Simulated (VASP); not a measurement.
Crystal: MgAl2C2 (series).

```
Mg Al C
1.0
     3.37700    0.00000    0.00000
    -1.68850    2.92457    0.00000
     0.00000    0.00000    5.81700
Mg Al C
1 2 2
Cartesian
  0.0000 0.0000 0.0000
  0.0000 1.9497 2.1948
  1.6885 0.9749 3.6222
  0.0000 1.9497 4.2732
  1.6885 0.9749 1.5438
```

Base run:

* Program: VASP 6.6.1
* Functional: PBEsol
* Potentials or basis: VASP PAW PBE potentials, release 64 (Mg, Al, C)
* Cutoff: 520 eV
* k mesh: 15 × 15 × 8
* Occupations: gaussian, width 0.02 eV
* Spin: no spin polarisation

Its results: band gap on the k mesh 1.51 eV, indirect (least direct gap 2.49 eV); pressure 0.6 GPa; largest force 3.057 eV/Å.

**Question.** The run is repeated on the same cell with these changes: k mesh from 15 × 15 × 8 to 6 × 6 × 2; further incar settings from ALGO = Fast; EDIFF = 1e-07; NBANDS = 16 to ALGO = Normal; EDIFF = 1e-06; NBANDS = 16. What comes out?

**Answer.** Band gap on the k mesh 1.63 eV, indirect (least direct gap 2.57 eV); pressure 0.5 GPa; largest force 3.056 eV/Å.

Caveats: some runs use coarse meshes; the PAW data sets were made with another functional, which shifts forces and pressure a little; an odd mesh through Γ misses points on the zone boundary, where band edges often lie (some runs).

Of two timed runs behind this (PBEsol single point; inputs of 5 atoms), the shorter took 18 s of wall time and the longer 3.8 min, on one MPI rank of Intel Xeon Platinum 8488C (Sapphire Rapids). Launch command: `mpirun -np 1 vasp_std > vasp.out`. The hosts were shared with other jobs, which can slow a run.
